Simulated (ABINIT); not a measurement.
Crystal: ZrS.

```
CELL_PARAMETERS angstrom
0.00000 2.62500 2.62500
2.62500 0.00000 2.62500
2.62500 2.62500 0.00000
ATOMIC_POSITIONS crystal
Zr 0.00000 0.00000 0.00000
S 0.50000 0.50000 0.50000
```

Base run:

```yaml
Program: ABINIT 10.8.3 (patched build)
Functional: PBE
Potentials_or_basis: JTH PAW PBE v2.0
Cutoff: 544 eV
k_mesh: 7 × 7 × 7
Occupations: fermi-dirac, width 0.05 eV
Spin: no spin polarisation
```

Its results: band gap on the k mesh none (metal or under the smearing width); pressure -1.8 GPa.

Problem. The run is repeated on the same cell with these changes: functional from PBE to PBEsol. What comes out?

Solution. Band gap on the k mesh none (metal or under the smearing width); pressure -6.6 GPa.

PBEsol binds more tightly than PBE, so the same cell stands under less pressure.

Caveats: the PAW data sets were made with another functional, which shifts forces and pressure a little (some runs).

Wall-clock times with 2 atoms in the input: PBE single point, 9.2 s; PBEsol single point, 11 s. They ran on one thread of Arm Neoverse V2. The times give a sense of scale, and aren't a controlled comparison. The hosts were shared with other jobs, which can slow a run.
